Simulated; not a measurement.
# AgI: stress in a strained cell

Aim: deform AgI (equal xx and yy strain of +2 %) and compute stress, forces and field gradients with LAPW, PAW and all-electron datasets made for the crystal.

Program: an electronic-structure code. Level of theory: DFT PBE, scalar-relativistic. These are calculated values, not measurements.

### Step 1. The structure to begin with

The structure is hexagonal, space group P6_3mc (No. 186). Conventional cell: a = 4.580 Å, b = 4.580 Å, c = 7.510 Å, α = 90.00°, β = 90.00°, γ = 120.00°. Ag (site symmetry 3m) has 4 I at 2.81 to 2.82 Å as nearest neighbours. I (site symmetry 3m) has 4 Ag at 2.81 to 2.82 Å as nearest neighbours.

As a file:

```cif
data_structure
_symmetry_space_group_name_H-M 'P6_3mc'
_symmetry_Int_Tables_number 186
_cell_length_a 4.5800
_cell_length_b 4.5800
_cell_length_c 7.5100
_cell_angle_alpha 90.000
_cell_angle_beta 90.000
_cell_angle_gamma 120.000
_cell_volume 136.43
loop_
_atom_site_label
_atom_site_type_symbol
_atom_site_symmetry_multiplicity
_atom_site_Wyckoff_symbol
_atom_site_fract_x
_atom_site_fract_y
_atom_site_fract_z
_atom_site_occupancy
Ag1 Ag 2 b 0.33333 0.66667 0.00000 1
I1 I 2 b 0.33333 0.66667 0.37500 1
```

The file gives the conventional cell by its symmetry; the runs use the cell typed in the input.

Atoms are numbered in the order of the input: Ag1, Ag2, I3, I4.

### Step 2. After the deformation

Space group P6_3mc before, P6_3mc after.

### Step 3. Full-potential LAPW

input.yaml reads:

```yaml
crystal:
  lattice:
    - [4.6716016124, 0.0, 0.0]
    - [-2.3358008062, 4.0457256727, 0.0]
    - [0.0, 0.0, 7.51]
  atoms:
    - { symbol: Ag, position: [0.3333333333, 0.6666666667, 0.0] }
    - { symbol: Ag, position: [0.6666666667, 0.3333333333, 0.5] }
    - { symbol: I, position: [0.3333333333, 0.6666666667, 0.375] }
    - { symbol: I, position: [0.6666666667, 0.3333333333, 0.875] }
kpoints:
  mp_grid: { grid: [8, 8, 4] }
  band_path:
    path:
      - [0.0, 0.0, 0.0]
      - [0.5, 0.0, 0.0]
      - [0.3333333333, 0.3333333333, 0.0]
      - [0.0, 0.0, 0.0]
      - [0.0, 0.0, 0.5]
      - [0.5, 0.0, 0.5]
      - [0.3333333333, 0.3333333333, 0.5]
      - [0.0, 0.0, 0.5]
      - [0.5, 0.0, 0.5]
    npoints: 5
scf:
  occupations: { method: fermi_dirac, width: 0.01 }
hamiltonian:
  xc: pbe
  pseudopotentials: { kind: all_electron, lapw: { basis_error: 0.0005 } }
output:
  forces: true
  stress: true
  eigenvalues: true
```

On the command line:

```console
> dft run input.yaml --threads 1 --pin off --max-ram 4096MiB --backend cpu --events-out ev --progress --plain --runs-dir out
```

Standard output, shortened:

```text
LAPW: plane waves up to 8.373 Å⁻¹, error target 5.0e-4 eV per atom; small_component_spin mean_spin; Ag in spheres of 1.423 Å, 19 of its electrons in bands, Dirac shells []; I in spheres of 1.393 Å, 25 of its electrons in bands, Dirac shells []
[...]
Pseudopotentials: kind: all_electron
Pseudopotential: Ag, LAPW, valence charge 19, Koelling and Harmon's equation, gaussian nucleus
Pseudopotential: I, LAPW, valence charge 25, Koelling and Harmon's equation, gaussian nucleus
Functional definition: PBE
[...]
Crystal: 4 atoms, lattice volume = 141.939 Å³
Basis set: ecut = 267.12756191310143 eV, 1389 PW (Γ), exchange–correlation at level 2
Bands: 53, of which v1, the nominal top of the filled ones, is band 44 counted from 1 (43 counted from 0)
Symmetry: 12 space group operations
Space group: P63mc (ITA 186), of the structure as read, at distance tolerance 5.2e-5 Å
k-points: 30 of 256 (time reversal used)
[...]
SCF iter   1: F=—  HF=-676597.610517 eV  |F-HF|=—  |Δ(HF+E_count)|=         —  Δρ=1.08e-2  dr2=2.74e-1  ethr=3.07e-4  ⟨swp⟩=3.0  Hψ=10513  notcnv=0
[...]
the basis was enlarged: its passes take 75.5 KiB over the memory plan, 1 of 1 planned eigensolver slots
[...]
SCF iter   9: F=-676597.446701 eV  HF=-676597.446701 eV  |F-HF|=1.08e-7  |Δ(HF+E_count)|=   8.20e-7  Δρ=4.74e-6  dr2=4.94e-8  ethr=5.57e-10  ⟨swp⟩=3.0  Hψ=4908  notcnv=0
[...]
NSCF: frozen V_eff on 41 k-points
SCF converged after 9 iterations
Free energy (F): -676597.446701 eV
[...]
E sigma→0 (E₀):  -676597.446701 eV
Fermi energy:    8.228632 eV
[...]
--- Forces (eV/Å), atoms counted from 1 ---
  atom   1  Ag     0.00000000     0.00000000    -0.07257436
  atom   2  Ag     0.00000000    -0.00000000    -0.07257436
  atom   3  I      0.00000000     0.00000000     0.07256942
  atom   4  I      0.00000000    -0.00000000     0.07256942
[...]
--- Stress (GPa, compression-positive) ---
        0.475760       0.000000       0.000000
        0.000000       0.475760       0.000000
        0.000000       0.000000       1.289271
  P = ⅓ Tr σ = 0.7469 GPa (7.469 kbar)
--- Band table (eV; the first three rows and the last of 30) ---
[...]
```

Run time: 2.4 min. Hardware: 1 thread of Arm Neoverse V1, shared host; peak memory 0.58 GiB.

Result: pressure 0.75 GPa; gap 1.39 eV, direct at Γ; largest force 0.073 eV/Å.

### Step 4. PAW on the default files

input.yaml reads:

```yaml
crystal:
  lattice:
    - [4.6716016124, 0.0, 0.0]
    - [-2.3358008062, 4.0457256727, 0.0]
    - [0.0, 0.0, 7.51]
  atoms:
    - { symbol: Ag, position: [0.3333333333, 0.6666666667, 0.0] }
    - { symbol: Ag, position: [0.6666666667, 0.3333333333, 0.5] }
    - { symbol: I, position: [0.3333333333, 0.6666666667, 0.375] }
    - { symbol: I, position: [0.6666666667, 0.3333333333, 0.875] }
kpoints:
  mp_grid: { grid: [8, 8, 4] }
scf:
  occupations: { method: fermi_dirac, width: 0.01 }
hamiltonian:
  xc: pbe
  pseudopotentials: { kind: paw }
output:
  forces: true
  stress: true
  eigenvalues: true
  efg: { contact_densities: true }
```

On the command line:

```console
> dft run input.yaml --threads 1 --pin off --max-ram 4096MiB --backend cpu --events-out ev --progress --plain --runs-dir out
```

Standard output:

```text
Ag, I: output.efg is read without spin–orbit coupling, which moves field gradients at and beside such atoms by some per cent and up to a factor of two; PAW files take it under magnetization.noncollinear and magnetization.spin_orbit
Engine: dft
Pseudopotentials: kind: paw
Pseudopotential: Ag, paw, valence charge 19, recommended cutoff 420 eV (normal)
Pseudopotential: I, paw, valence charge 17, recommended cutoff 420 eV (normal)
[... 1 set-up line as earlier in the session ...]
  parameter kappa = 0.804
  parameter beta = 0.06672455060314922
  exchange = pbe_x(kappa = kappa, mu = beta*pi^2/3)
  correlation = pbe_c(beta = beta)
Crystal: 4 atoms, lattice volume = 141.939 Å³
Basis set: ecut = 420 eV, 2791 PW (Γ), exchange–correlation on 64×64×108 points (8 copies of the dense FFT grid, shifted against one another)
Bands: 44, of which v1, the nominal top of the filled ones, is band 36 counted from 1 (35 counted from 0)
[... 2 set-up lines as earlier in the session ...]
k-points: 30 of 256 (time reversal used)
Non-local potential: Ag, projectors of the file, l = 0: 3, l = 1: 2, l = 2: 2, l = 3: 1
Non-local potential: I, projectors of the file, l = 0: 2, l = 1: 2, l = 2: 2, l = 3: 2
PAW form: soft (Blöchl's): semilocal exchange-correlation on the pseudo side does not see the compensation charge
PAW one-centre angular grid: Ag, 590 points (default); XC on 64 Gauss nodes
PAW one-centre angular grid: I, 590 points (default); XC on 64 Gauss nodes
Initial density: superposition of atomic densities (neutral atoms: chi_scale 0, normalization atom), corrected by the library's trained network
Initial wavefunctions: pseudopotential atomic-orbital guess
Functional: x = pbe(κ = 0.804, μ = 0.2195149727645171), c = pbe(β = 0.06672455060314922)
SCF iter   1: F=—  HF=-30207.998280 eV  |F-HF|=—  |Δ(HF+E_count)|=         —  Δρ=9.36e-4  dr2=2.21e-3  ethr=1.77e-3  ⟨swp⟩=8.1  Hψ=5800  notcnv=0
preconditioner: auto → Resta (q_TF=auto, 2.436 Å⁻¹)  ε∞=4.9  [insulator: Δε(μ)=1.379 eV  Ē_g=9.497 eV  σ=0.010 eV  W_gap=1.00  n_scr=34 (ndim 8)  ℏωp=18.7 eV  f_vac=0.231  D(μ)=0.00/eV (n_scr^D=0)  ε∞_Penn≈4.9]
SCF iter   2: F=—  HF=-30207.999079 eV  |F-HF|=—  |Δ(HF+E_count)|=   8.00e-4  Δρ=6.32e-4  dr2=9.35e-4  ethr=3.08e-6  ⟨swp⟩=3.0  Hψ=2712  notcnv=0  defer=87
SCF iter   3: F=—  HF=-30207.999138 eV  |F-HF|=—  |Δ(HF+E_count)|=   5.92e-5  Δρ=4.47e-4  dr2=2.38e-4  ethr=1.30e-6  ⟨swp⟩=2.0  Hψ=2406  notcnv=0  defer=57
automatic band count: iteration 3 solves 43 bands in place of 44: the levels show a gap, and the empty bands left out lie too high to hold charge; the band table lists the bands solved (type scf.n_extra_bands for more)
SCF iter   4: F=—  HF=-30207.999119 eV  |F-HF|=—  |Δ(HF+E_count)|=   1.93e-5  Δρ=1.31e-4  dr2=2.33e-5  ethr=3.30e-7  ⟨swp⟩=2.0  Hψ=1773  notcnv=0  defer=57
SCF iter   5: F=—  HF=-30207.999159 eV  |F-HF|=—  |Δ(HF+E_count)|=   4.00e-5  Δρ=4.82e-5  dr2=4.85e-6  ethr=3.23e-8  ⟨swp⟩=2.0  Hψ=1707  notcnv=0  defer=57
SCF iter   6: F=—  HF=-30207.999168 eV  |F-HF|=—  |Δ(HF+E_count)|=   8.60e-6  Δρ=1.26e-5  dr2=3.05e-7  ethr=6.74e-9  ⟨swp⟩=2.0  Hψ=1773  notcnv=0  defer=57
SCF iter   7: F=—  HF=-30207.999168 eV  |F-HF|=—  |Δ(HF+E_count)|=   5.11e-7  Δρ=7.92e-6  dr2=1.05e-7  ethr=1.39e-10  ⟨swp⟩=10.5  Hψ=5829  notcnv=0
SCF iter   8: F=-30207.999168 eV  HF=-30207.999168 eV  |F-HF|=6.61e-9  |Δ(HF+E_count)|=   7.04e-8  Δρ=1.67e-6  dr2=4.32e-9  ethr=1.39e-10  ⟨swp⟩=5.6  Hψ=4763  notcnv=0
SCF 1 converged in 8 iterations: F = -30207.999168 eV  dr2 = 4.32e-9
SCF converged after 8 iterations
Free energy (F): -30207.999168 eV
Harris-Foulkes:  -30207.999168 eV  (|F-HF|=6.61e-9)
Internal energy: -30207.999168 eV  (E = F + TS)
E sigma→0 (E₀):  -30207.999168 eV
Fermi energy:    6.970049 eV
--- Per-component energies (eV) ---
  E_band       = -1586.732628
  E_kinetic    = 1433.185648
  E_local      = -11201.085693  (includes V_loc(G=0)·N_el)
  E_nonlocal   = -16.004423
  E_hartree    = 5292.341894
  E_xc         = -622.643084
  E_vxc        = -722.564297  (∫ρ·V_xc dr)
  E_paw        = -17442.218417  (= ΣΔE_a)
  E_vpaw       = -1664.951994  (= ΣTr[D̂ρ^β])
  E_aug_tail   = 0.000572  (compensation charges beyond the density's cutoff)
  E_ewald      = -7651.575665
  E_smearing   = -0.000000  (= −TS)
  E_closure    = 0.000000  (closes the sum)
  Σ components = -30207.999168   (vs F -30207.999168, Δ=0.00e0)
--- Forces (eV/Å), atoms counted from 1 ---
  atom   1  Ag     0.00000000    -0.00000000    -0.07236862
  atom   2  Ag     0.00000000     0.00000000    -0.07236862
  atom   3  I      0.00000000    -0.00000000     0.07237530
  atom   4  I     -0.00000000     0.00000000     0.07237530
  max |Σ_I F_I| component: 1.34e-5 eV/Å
--- Stress (GPa, compression-positive) ---
        0.466893      -0.000000       0.000000
       -0.000000       0.466893      -0.000000
        0.000000      -0.000000       1.280044
  P = ⅓ Tr σ = 0.7379 GPa (7.379 kbar)
--- PAW observables at the nuclei: V_zz in 10²¹ V/m², potentials from the cell's mean, atoms counted from 1 ---
  atom   1  Ag V_zz =    -0.599582   η = 0.0000   by run symmetry: allowed
            electrostatic potential = -7473.434885 V   contact ρ = 948373.498054 e/Å³
  atom   2  Ag V_zz =    -0.599582   η = 0.0000   by run symmetry: allowed
            electrostatic potential = -7473.434885 V   contact ρ = 948373.498054 e/Å³
  atom   3  I  V_zz =    +0.158505   η = 0.0000   by run symmetry: allowed
            electrostatic potential = -8887.043887 V   contact ρ = 1603925.877214 e/Å³
  atom   4  I  V_zz =    +0.158505   η = 0.0000   by run symmetry: allowed
            electrostatic potential = -8887.043887 V   contact ρ = 1603925.877214 e/Å³
--- Band table (eV; the first three rows and the last of 30) ---
  k-point 0: bands = ["-84.1266", "-84.1266", "-47.6465", "-47.6464", "-47.6427", "-47.6427", "-47.6427", "-47.6427", "-38.4098", "-38.4096", "-38.4078", "-38.4078", "-38.4078", "-38.4078", "-38.4054", "-38.4054", "-38.4053", "-38.4053", "-6.3298", "-6.0514", "2.2821", "2.3074", "2.3074", "2.3639", "2.4489", "2.4489", "3.3251", "3.3251", "3.4143", "3.4143", "3.5044", "5.5749", "5.5749", "6.2519", "6.2735", "6.2735", "7.6591", "8.8867", "12.0551", "12.0551", "12.4020", "12.9704", "12.9704"]
  k-point 1: bands = ["-84.1266", "-84.1266", "-47.6464", "-47.6464", "-47.6427", "-47.6427", "-47.6427", "-47.6427", "-38.4098", "-38.4096", "-38.4078", "-38.4078", "-38.4078", "-38.4078", "-38.4054", "-38.4054", "-38.4053", "-38.4053", "-6.2905", "-6.0937", "2.2456", "2.2650", "2.3229", "2.3229", "2.4221", "2.4221", "3.3423", "3.3423", "3.4062", "3.4062", "3.8877", "5.6337", "5.6726", "5.6726", "6.1660", "6.1660", "8.3024", "8.9447", "11.9812", "12.1189", "12.1189", "12.7393", "12.7393"]
  k-point 2: bands = ["-84.1266", "-84.1266", "-47.6464", "-47.6464", "-47.6427", "-47.6427", "-47.6427", "-47.6427", "-38.4097", "-38.4097", "-38.4078", "-38.4078", "-38.4078", "-38.4078", "-38.4053", "-38.4053", "-38.4053", "-38.4053", "-6.1936", "-6.1936", "2.2023", "2.2023", "2.3669", "2.3669", "2.3669", "2.3669", "3.3786", "3.3786", "3.3786", "3.3786", "4.7039", "4.7039", "5.9144", "5.9144", "5.9144", "5.9144", "8.9274", "8.9274", "11.9871", "11.9871", "12.3561", "12.3561", "12.3561"]
  k-point 29: bands = ["-84.1266", "-84.1266", "-47.6464", "-47.6464", "-47.6427", "-47.6427", "-47.6427", "-47.6427", "-38.4096", "-38.4096", "-38.4079", "-38.4079", "-38.4078", "-38.4078", "-38.4053", "-38.4053", "-38.4053", "-38.4053", "-6.0050", "-6.0050", "2.2370", "2.2370", "2.4902", "2.4902", "2.6724", "2.6724", "3.3424", "3.3424", "3.5431", "3.5431", "3.6609", "3.6609", "4.5473", "4.5473", "5.2615", "5.2615", "10.1979", "10.1979", "11.8191", "11.8191", "12.3479", "12.3479", "14.1290"]
```

Run time: 21 s. Hardware: 1 thread of Arm Neoverse V1, shared host; peak memory 0.44 GiB.

This run gives: pressure 0.74 GPa; gap on the k mesh 1.39 eV; largest force 0.072 eV/Å; Vzz Ag1 -0.60 (η = 0.00), I3 0.16 (η = 0.00) (10²¹ V/m²).

### Step 5. Datasets made for this crystal

input.yaml, as its differences from that of step 4:

```diff
@@ -16,3 +16,3 @@
   xc: pbe
-  pseudopotentials: { kind: paw }
+  pseudopotentials: { kind: all_electron, datasets: crystal }
 output:
```

On the command line:

```console
> dft run input.yaml --threads 1 --pin off --max-ram 4096MiB --backend cpu --events-out ev --progress --plain --runs-dir out
```

Standard output, shortened:

```text
[...]
Ag, I: output.efg is read without spin–orbit coupling, which moves field gradients at and beside such atoms by some per cent and up to a factor of two; PAW files take it under magnetization.noncollinear and magnetization.spin_orbit
[...]
[... 1 set-up line as earlier in the session ...]
Pseudopotential: Ag, paw, valence charge 19, recommended cutoff 240 eV (normal), Koelling and Harmon's equation, gaussian nucleus
Pseudopotential: I, paw, valence charge 17, recommended cutoff 240 eV (normal), Koelling and Harmon's equation, gaussian nucleus
[... 1 set-up line as earlier in the session ...]
[...]
Crystal: 4 atoms, lattice volume = 141.939 Å³
Basis set: ecut = 240 eV, 1165 PW (Γ), exchange–correlation on 48×48×80 points (8 copies of the dense FFT grid, shifted against one another)
Bands: 22, of which v1, the nominal top of the filled ones, is band 18 counted from 1 (17 counted from 0)
[...]
--- PAW observables at the nuclei: V_zz in 10²¹ V/m², potentials from the cell's mean, atoms counted from 1 ---
  atom   1  Ag V_zz =    -0.596572   η = 0.0000   by run symmetry: allowed
            electrostatic potential = -7473.389271 V   contact ρ = 948376.032616 e/Å³
  atom   2  Ag V_zz =    -0.596572   η = 0.0000   by run symmetry: allowed
            electrostatic potential = -7473.389271 V   contact ρ = 948376.032616 e/Å³
  atom   3  I  V_zz =    +0.163614   η = 0.0000   by run symmetry: allowed
            electrostatic potential = -8887.025808 V   contact ρ = 1603736.264464 e/Å³
  atom   4  I  V_zz =    +0.163614   η = 0.0000   by run symmetry: allowed
            electrostatic potential = -8887.025808 V   contact ρ = 1603736.264464 e/Å³
--- Band table (eV; the first three rows and the last of 30) ---
  k-point 0: bands = ["-5.0723", "-4.7939", "3.5406", "3.5658", "3.5658", "3.6232", "3.7073", "3.7073", "4.5829", "4.5829", "4.6720", "4.6720", "4.7622", "6.8334", "6.8334", "7.5103", "7.5319", "7.5319", "8.9179", "10.1459"]
[...]
```

Wall time 23 s (1 thread of Arm Neoverse V1, shared host); peak memory 0.65 GiB.

This run gives: pressure 0.75 GPa; gap on the k mesh 1.39 eV; largest force 0.073 eV/Å; Vzz Ag1 -0.60 (η = 0.00), I3 0.16 (η = 0.00) (10²¹ V/m²).

### Step 6. Side by side

Stress (GPa, compression positive):

```csv
method,xx,yy,zz,yz,xz,xy
LAPW,0.48,0.48,1.29,0.00,0.00,0.00
PAW,0.47,0.47,1.28,0.00,0.00,0.00
crystal datasets,0.48,0.48,1.29,0.00,0.00,0.00
```

Forces (eV/Å):

```csv
atom,LAPW x,LAPW y,LAPW z,PAW x,PAW y,PAW z,crystal datasets x,crystal datasets y,crystal datasets z
Ag1,0.000,0.000,-0.073,0.000,0.000,-0.072,0.000,0.000,-0.073
Ag2,0.000,0.000,-0.073,0.000,0.000,-0.072,0.000,0.000,-0.073
I3,0.000,0.000,0.073,0.000,0.000,0.072,0.000,0.000,0.073
I4,0.000,0.000,0.073,0.000,0.000,0.072,0.000,0.000,0.073
```

| method | pressure (GPa) | gap on the k mesh (eV) | largest force (eV/Å) | Vzz Ag1 (10²¹ V/m²) | Vzz I3 (10²¹ V/m²) | SCF cycles, all passes |
| --- | --- | --- | --- | --- | --- | --- |
| LAPW | 0.75 | 1.39 | 0.073 | – | – | 9 |
| PAW | 0.74 | 1.39 | 0.072 | -0.60 | 0.16 | 8 |
| crystal datasets | 0.75 | 1.39 | 0.073 | -0.60 | 0.16 | 10 |

### Step 7. Summary of results

| quantity | value |
| --- | --- |
| pressure | LAPW 0.75, PAW 0.74, crystal datasets 0.75 GPa |
| largest shear or deviatoric stress (LAPW) | 0.54 GPa |

**Reading.** The largest part of the stress beyond the pressure is 0.54 GPa in size, in the zz component; the atoms are carried along and not relaxed. No run of the undeformed cell stands beside it, so the pressure holds what the given cell had before the change. PAW: stress within 0.01 GPa of LAPW, forces within 1 meV/Å. Crystal datasets: stress within 0.01 GPa of LAPW, forces within 1 meV/Å. Spin-orbit coupling is left out, though the cell holds I; in elements this heavy it can shift bands and gaps by tenths of an eV.

These are semilocal Kohn-Sham gaps, which aren't the measured quantity. Such gaps usually fall short of the measured ones; spin-orbit coupling, left out here, narrows gaps with I, so the two errors partly cancel.
